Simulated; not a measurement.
**TiAu across functionals**

```
Ti Au
1.0
     3.25400    0.00000    0.00000
     0.00000    3.25400    0.00000
     0.00000    0.00000    3.25400
Ti Au
1 1
Direct
  0.50000 0.50000 0.50000
  0.00000 0.00000 0.00000
```

Atoms are numbered in the order listed.

Conventional cell: a = 3.254 Å, b = 3.254 Å, c = 3.254 Å, α = 90.00°, β = 90.00°, γ = 90.00°. Around Ti (atom 1) lie 8 Au at 2.82 Å. Au (atom 2) is surrounded by 8 Ti at 2.82 Å.

The cell is COD entry 1510312, as deposited and not checked against the literature; nothing was relaxed.

Spin polarisation is left out, and whether a magnetic state lies lower isn't shown here.

Spin–orbit coupling is left out, though it moves levels of the heavy atoms by tenths of an eV or more.

One fixed cell is solved with several functionals by PAW (frozen-core files), scalar-relativistically. A positive pressure means that the functional wants a larger cell.

The PAW files were made with PBE; their cores are remade for each functional.

Settings: a Γ-centred 10×10×10 k mesh, Fermi–Dirac smearing of 0.08 eV, cutoff 420 eV, no spin polarisation.

Cutoffs: PBE 420 eV, LDA 420 eV, PBEsol 420 eV, r²SCAN 500 eV.

(1) Order the settings by the pressure that they give at this fixed cell, lowest first.
A. LDA
B. PBEsol
C. r²SCAN
D. PBE

Answers

(1) A (-8.96 GPa), B (-4.77 GPa), C (-1.53 GPa), D (1.43 GPa).

Cost: 4 timed runs behind this (inputs of 2 atoms) needed 3.2 to 14 s of wall time each, on one thread of AMD EPYC 7R13 (Zen 3), where recorded. Launch command: `dft run input.yaml --threads 1 --pin off --max-ram 2048MiB --backend cpu --events-out ev --progress --plain --runs-dir out`. Some hosts were shared, and the program was a development build.
